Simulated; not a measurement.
A sound run on Cr (P63/mmc), start Cr1↑ Cr2↑ Cr3↑ Cr4↓ (DFT, LDA, all-electron PAW with datasets made for the crystal, scalar-relativistic):

```yaml
crystal:
  lattice:
    - [2.714, 0.0, 0.0]
    - [1.357, 2.3503929459, 0.0]
    - [0.0, 0.0, 8.82]
  atoms:
    - { symbol: Cr, position: [0.6666666666, 0.6666666667, 0.125], spin: 3.0 }
    - { symbol: Cr, position: [0.6666666666, 0.6666666667, 0.625], spin: 3.0 }
    - { symbol: Cr, position: [0.3333333334, 0.3333333333, 0.375], spin: 3.0 }
    - { symbol: Cr, position: [0.3333333334, 0.3333333333, 0.875], spin: -3.0 }
magnetization:
  spin_polarized: true
kpoints:
  mp_grid: { grid: [11, 11, 3] }
scf:
  occupations: { method: fermi_dirac, width: 0.03 }
  lower_state_search: "off"
hamiltonian:
  xc: lda
  pseudopotentials: { kind: all_electron, datasets: crystal }
output:
  forces: true
  stress: true
  eigenvalues: true
```

It converged in 48 iterations. Site moments (μB): Cr1 0.62, Cr2 0.62, Cr3 0.62, Cr4 0.62. Cell moment 2.73 μB. Pressure -37.92 GPa.

The input is then changed, output keys apart:

```diff
-  occupations: { method: fermi_dirac, width: 0.03 }
+  occupations: { method: methfessel_paxton, width: 0.2 }
```

Q: How does the run end?

A: The calculation finished and met its thresholds. Free energy -114161.2435 eV against -114161.2565 eV (not comparable, since the functional, the files or the filling changed), cell moment 2.44 μB, pressure -38.25 GPa. These settings were drawn wide on purpose, so the numbers show their effect and aren't offered as converged values.
```
hamiltonian.pseudopotentials.datasets: crystal makes datasets for this crystal and solves the spheres of its atoms anew in each pass: cutoff 260.0 eV, the density's 1040.0 eV; for an error of 0.50 meV an atom under PBE, 2.0 meV for the cell; an energy difference from a run of another recipe may be off by several times the error for the cell, under r2SCAN by more, where some 0.1 meV an atom stays a …
Engine: dft
Pseudopotentials: kind: all_electron
Pseudopotential: Cr, paw, valence charge 14, recommended cutoff 260 eV (normal), crystal/all_electron/lda/scalar/gaussian/Cr, Koelling and Harmon's equation, gaussian nucleus
Functional definition: SPW92
  exchange = slater_x
  correlation = pw_c
Crystal: 4 atoms, lattice volume = 56.262 Å³
Basis set: ecut = 260 eV, 527 PW (Γ)
Bands: 41, of which v1, the nominal top of the filled ones, is band 28 counted from 1 (27 counted from 0)
Symmetry: 12 space group operations
Space group: P-6m2 (ITA 187), of the structure as read, at distance tolerance 3.8e-5 Å
Magnetic group: BNS 187.209 (UNI 1439), of the structure as read, at distance tolerance 3.8e-5 Å
k-points: 32 of 363 (time reversal used)
[...]
  atom   3  Cr    -0.00000000     0.00000000     0.00000000
  atom   4  Cr     0.00000000     0.00000000     0.00000000
  max |Σ_I F_I| component: 9.25e-18 eV/Å
--- Stress (GPa, compression-positive) ---
      -40.318078      -0.000000       0.000000
       -0.000000     -40.318078       0.000000
        0.000000       0.000000     -34.099149
  P = ⅓ Tr σ = -38.2451 GPa (-382.451 kbar)
--- Band table (eV; the first three rows and the last of 64) ---
  k-point 0 ↑: bands = ["-55.7935", "-55.7473", "-55.7472", "-55.7007", "-27.6309", "-27.3819", "-27.3819", "-27.2553", "-27.2553", "-27.2211", "-27.2211", "-27.2210", "-27.2210", "-27.1866", "-27.1866", "-27.1265", "8.2596", "10.2163", "10.2163", "11.8228", "14.2948", "14.2949", "14.7166", "14.7166", "14.7166", "14.7166", "14.7755", "14.7755", "14.7959", "15.1478", "15.1478", "15.6053", "15.6053" …
  k-point 1 ↑: bands = ["-55.7873", "-55.7704", "-55.7240", "-55.7069", "-27.5979", "-27.5072", "-27.2550", "-27.2507", "-27.2507", "-27.2382", "-27.2382", "-27.2038", "-27.2038", "-27.1912", "-27.1912", "-27.1611", "8.5041", "9.2015", "11.2075", "11.7173", "14.4621", "14.4845", "14.6566", "14.6566", "14.7055", "14.7113", "14.7113", "14.8793", "14.8793", "15.0635", "15.0635", "15.2440", "15.7848", …
  k-point 2 ↑: bands = ["-55.7871", "-55.7426", "-55.7425", "-55.6977", "-27.6176", "-27.3894", "-27.3894", "-27.2848", "-27.2648", "-27.2391", "-27.2390", "-27.2281", "-27.2280", "-27.2171", "-27.1913", "-27.1316", "8.5153", "10.4353", "10.4353", "12.0072", "14.1477", "14.1477", "14.4751", "14.6948", "14.6949", "14.8391", "14.8391", "14.9274", "15.0114", "15.0214", "15.0908", "15.2836", "15.5033" …
  k-point 31 ↓: bands = ["-55.1363", "-55.1345", "-55.1297", "-55.1280", "-27.0390", "-27.0246", "-27.0184", "-26.9732", "-26.9518", "-26.9501", "-26.8822", "-26.8529", "-26.7924", "-26.7526", "-26.7389", "-26.7177", "13.1416", "13.1944", "13.5235", "13.5432", "13.5452", "13.7052", "13.7740", "13.8562", "14.6038", "14.7356", "14.7619", "14.8777", "15.8611", "15.8976", "16.5309", "17.1095", "17.192 …
```

Cost: of two timed runs behind this (inputs of 4 atoms), the shorter took 72 s of wall time and the longer 86 s, on 2 threads of Arm Neoverse V1. Launch command: `dft run input.yaml --threads 2 --pin off --max-ram 6144MiB --backend cpu --events-out ev --progress --plain --runs-dir out`. The hosts were shared, so the times are rough. The program was a development build.
